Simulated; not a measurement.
Pd: competing structures

Computed with an electronic-structure code, DFT PBE, scalar-relativistic, plane waves, PAW. Settings: cutoff 420 eV, Γ-centred meshes no coarser than 0.19 Å⁻¹ for metals and 0.3 Å⁻¹ for insulators (2π included), Gaussian smearing.

All energies are static (0 K, no zero-point motion). Larger cells and other orderings weren't all tried, so the list isn't exhaustive. For metals, differences of a few meV/atom aren't resolved. Magnetic atoms first started from parallel or listed moments, and other orders weren't tried. A dash marks a run without spin. The functional can misorder magnetic and non-magnetic phases.

```csv
#,started from,space group,atoms,V (Å³/atom),ΔE (meV/atom),gap on mesh (eV),net m per atom / largest site m (μB)
1,database cell,Fm-3m (No. 225),1,15.3,0,0.00,-
2,database cell,P6_3/mmc (No. 194),4,15.4,14,0.00,0.31 / 0.32
3,"sites of a reported F cell, changed",R-3m (No. 166),4,15.4,18,0.00,-
4,samarium (9R) type,R-3m (No. 166),3,15.4,23,0.00,-
5,database cell,P6_3/mmc (No. 194),2,15.4,31,0.00,0.36 / 0.37
6,"sites of a reported N cell, changed",I4/mmm (No. 139),1,15.5,43,0.00,-
7,database cell,Im-3m (No. 229),1,15.4,45,0.00,-
8,omega type,P6/mmm (No. 191),3,15.7,113,0.00,-
9,beta-tungsten (A15) type,Pm-3n (No. 223),8,15.8,125,0.00,-
10,"sites of a reported O cell, changed",R-3m (No. 166),2,16.0,137,0.00,-
11,"sites of a reported Ga cell, changed",Cmcm (No. 63),2,16.1,150,0.00,-
12,"black phosphorus type, changed",Fmmm (No. 69),2,16.1,155,0.00,-
13,simple hexagonal type,P6/mmm (No. 191),1,16.6,253,0.00,-
14,"alpha-gallium type, changed",I4/mmm (No. 139),2,16.7,259,0.00,-
15,beta-tin type,I4_1/amd (No. 141),2,16.9,346,0.00,-
16,a random cell,P6_122 (No. 178),6,18.8,388,0.00,-
17,"sites of a reported K cell, changed",P4/mmm (No. 123),5,18.0,405,0.00,-
18,simple cubic type,Pm-3m (No. 221),1,17.9,511,0.00,-
19,a random cell,P6/mmm (No. 191),5,21.1,528,0.00,-
20,"alpha-boron type, changed",R-3m (No. 166),12,19.9,595,0.00,-
21,sites of a reported Si cell,Ia-3 (No. 206),8,20.5,881,0.00,-
22,diamond type,Fd-3m (No. 227),2,24.5,1149,0.00,-
```

The lowest structure: Space group Fm-3m (No. 225), cubic, a = 3.942 Å. Pd is coordinated by 12 Pd at 2.79 Å.

```cif
data_structure
_symmetry_space_group_name_H-M 'Fm-3m'
_symmetry_Int_Tables_number 225
_cell_length_a 3.9422
_cell_length_b 3.9422
_cell_length_c 3.9422
_cell_angle_alpha 90.000
_cell_angle_beta 90.000
_cell_angle_gamma 90.000
_cell_volume 61.27
loop_
_atom_site_label
_atom_site_type_symbol
_atom_site_symmetry_multiplicity
_atom_site_Wyckoff_symbol
_atom_site_fract_x
_atom_site_fract_y
_atom_site_fract_z
_atom_site_occupancy
Pd1 Pd 4 a 0.00000 0.00000 0.00000 1
```

The second: Space group P6_3/mmc (No. 194), hexagonal, a = 2.783 Å, c = 9.172 Å. Pd on Wyckoff site a (2 atoms of the primitive cell) has 12 Pd at 2.78–2.80 Å; around Pd on Wyckoff site c (2 atoms of the primitive cell) lie 12 Pd at 2.78–2.80 Å.

Cost: 48 of the runs behind this (PBE cell relaxation) needed 1.4 s to 8.2 min of wall time each (median 46 s), on 1 to 8 threads of various AMD EPYC, Arm Neoverse and Intel Xeon processors (where recorded). Some hosts were shared, so the times are rough. The program was a development build.
